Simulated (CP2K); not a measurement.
# TaRu: equation of state with LDA

TaRu:

```
Ta Ru
1.0
     3.18700    0.00000    0.00000
     0.00000    3.18700    0.00000
     0.00000    0.00000    3.18700
Ta Ru
1 1
Direct
  0.50000 0.50000 0.50000
  0.00000 0.00000 0.00000
```

- Program: CP2K 2026.2
- Task: equation of state
- Functional: LDA
- Potentials or basis: GTH_POTENTIALS Ta GTH-PADE-q13, Ru GTH-PADE-q16; TZVP-MOLOPT-PBE-GTH basis
- Density cutoff: 6123 eV
- k mesh: 8 × 8 × 8
- Occupations: methfessel-paxton, width 0.1 eV
- Spin: no spin polarisation
- SCF solver: diagonalisation with k points
- Quickstep method: GPW
- EPS_DEFAULT: 1.0E-10
- EPS_SCF: 1.0E-6
- MAX_SCF: 100
- SCF_GUESS: ATOMIC
- k points reduced by the point group: yes
- Mesh centred on Gamma: yes
- CHOLESKY: OFF
- EPS_EIGVAL: 1.0E-7
- MIXING METHOD: BROYDEN_MIXING
- MIXING ALPHA: 0.4
- NBUFFER: 8
- NGRIDS: 5
- Basis sets: Ta TZVP-MOLOPT-PBE-GTH-q13, Ru TZVP-MOLOPT-PBE-GTH-q16
- Potentials: Ta GTH-PADE-q13 of GTH_POTENTIALS, Ru GTH-PADE-q16 of GTH_POTENTIALS
- ADDED_MOS: [16]
- REL_CUTOFF (Ry): 60 Ry
- MIXING BETA (1/bohr): 1.5 1/bohr
- CUTOFF of the grids: 450 Ry

| Item | Value |
| --- | --- |
| Equilibrium volume | 15.39 Å³/atom (rough: see the caveat) |
| Bulk modulus | 241 GPa (rough) |

Energy against volume, from the lowest point:
| volume (Å³/atom) | energy (meV/atom) |
| --- | --- |
| 15.214 | 0.49 |
| 15.538 | 0.00 |
| 15.861 | 9.41 |
| 16.185 | 28.35 |
| 16.509 | 56.31 |
| 16.833 | 92.79 |
| 17.156 | 137.19 |

All runs of the series together: 9.3 min on 1 thread of Arm Neoverse V2, on a shared host.

Caveat: the fit is doubtful: noisy points or a state that changes with volume; the basis of atomic orbitals isn't converged, which shifts pressures, moduli and gaps. The run has no spin-orbit coupling, so splittings on Ta are missing.
